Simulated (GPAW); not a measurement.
The system is Fe3Ge.

```
Ge Fe
1.0
     0.00000    2.87559    2.87559
     2.87559    0.00000    2.87559
     2.87559    2.87559    0.00000
Ge Fe
1 3
Direct
  0.00000 0.00000 0.00000
  0.75000 0.75000 0.75000
  0.25000 0.25000 0.25000
  0.50000 0.50000 0.50000
```

The cell comes from a database or a generator and needn't be the stable form of this composition.

Program: GPAW 26.7.0. Alike in all runs: task band structure; potentials or basis PAW data sets generated in the run's folder for this functional, pw; spin collinear, ferromagnetic start; cell as given; k mesh 8 × 8 × 8; cutoff (eV) 600; smearing fermi-dirac 0.05 eV.

Question: Order these runs on this cell by their pressure, lowest first.
A. level PBEsol+U; U Fe d U = 6 eV
B. level PBEsol+U; U Fe d U = 8 eV
C. level PBEsol+U; U Fe d U = 2 eV
D. level PBEsol+U; U Fe d U = 3 eV
E. level PBEsol

Answer: E (-9.0 GPa), C (3.2 GPa), D (9.7 GPa), A (24.3 GPa), B (31.3 GPa).

Caveats: the U is typed as a test and isn't derived for this compound (some runs); the pressure on the cell as given is tens of GPa (some runs).

Wall time of the runs with 4 atoms in the input: PBEsol+U band structure (4 runs), 4.3 to 4.6 min each; PBEsol band structure, 5 min. They ran on one thread of Arm Neoverse V1. Each time covers all that its run computed. The hosts were shared, so the times are rough.
